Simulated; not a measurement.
**How the vibrations of Rh change with volume**

Method: DFT PBE, scalar-relativistic, plane waves, PAW. Cutoff 420 eV, 18×18×10 k-points (Γ-centred), Fermi-Dirac smearing of 0.15 eV. No spin polarisation. Phonons by linear response, acoustic sum rule imposed.

The cell, relaxed at this level:
Space group P6_3/mmc (No. 194). a = 2.729 Å, b = 2.729 Å, c = 4.393 Å, α = 90.00°, β = 90.00°, γ = 120.00°
| atom | site | symmetry | x | y | z |
| --- | --- | --- | --- | --- | --- |
| Rh | 2c | -6m2 | 0.6667 | 0.3333 | 0.7500 |

In a metal, frequencies depend on the k mesh and the smearing, soft modes most.

Cells at 0.98 and 1.02 times the equilibrium volume were relaxed in shape and atoms as far as symmetry leaves them free; γ = −d ln ν / d ln V, modes matched by rank.

Q: Give the optical frequencies at Γ (cm⁻¹) at the three volumes and the mode Grüneisen parameters.

A:
```csv
0.98 V,V,1.02 V,γ,degeneracy
147,142,137,1.76,2
246,233,220,2.74,1
```

Q: What pressures hold the two strained cells, and what bulk modulus follows?

A: 5.28 GPa at 0.98 V and -4.67 GPa at 1.02 V, so B = −dP/d ln V ≈ 249 GPa.

This form isn't the element's structure at ambient conditions.

Cost: 6 runs of about 2.6 core-minutes in all, on AMD EPYC 9R45 (Zen 5) (shared hosts).